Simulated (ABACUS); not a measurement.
The system is LiBr.

```
Br Li
1.0
     0.00000    2.75065    2.75065
     2.75065    0.00000    2.75065
     2.75065    2.75065    0.00000
Br Li
1 1
Direct
  0.50000 0.50000 0.50000
  0.00000 0.00000 0.00000
```

- Program: ABACUS 3.10.1
- Task: single point
- Functional: PBE
- Potentials or basis: PseudoDojo NC SR 0.4.1 PBE standard
- Cutoff: 1007 eV
- Density cutoff: 4027 eV
- Basis: plane waves
- k mesh: 8 × 8 × 8
- Occupations: fermi-dirac, width 0.05 eV
- Spin: no spin polarisation

On this cell: pressure 0.1 GPa; largest force zero by symmetry; band gap on the k mesh 4.94 eV, direct.

The same run follows on a disturbed copy (atoms moved at random, drawn with an rms of 0.05 Å):

```
CELL_PARAMETERS angstrom
0.00000 2.75065 2.75065
2.75065 0.00000 2.75065
2.75065 2.75065 0.00000
ATOMIC_POSITIONS crystal
Br 0.48086 0.51112 0.50882
Li 0.01860 0.99315 0.99891
```

Q: What does the disturbed cell give?

A: The energy moves by +1.8 meV/atom; pressure 0.2 GPa; largest force 0.061 eV/Å; band gap on the k mesh 4.93 eV, direct.

Forces on the atoms (eV/Å):
```
Br  -0.039  0.039  0.026
Li   0.039 -0.039 -0.026
```

Stress tensor (GPa, compression positive):
```
0.27 0.00 0.00
0.00 0.27 0.00
0.00 0.00 0.18
```

Timing: of two timed runs behind this (PBE single point; inputs of 2 atoms), the shorter took 5.2 s of wall time and the longer 56 s, on 4 MPI ranks of Intel Xeon Platinum 8488C (Sapphire Rapids). Launch command: `OMP_NUM_THREADS=1 mpirun -np 4 abacus > log`. The hosts were shared with other jobs.
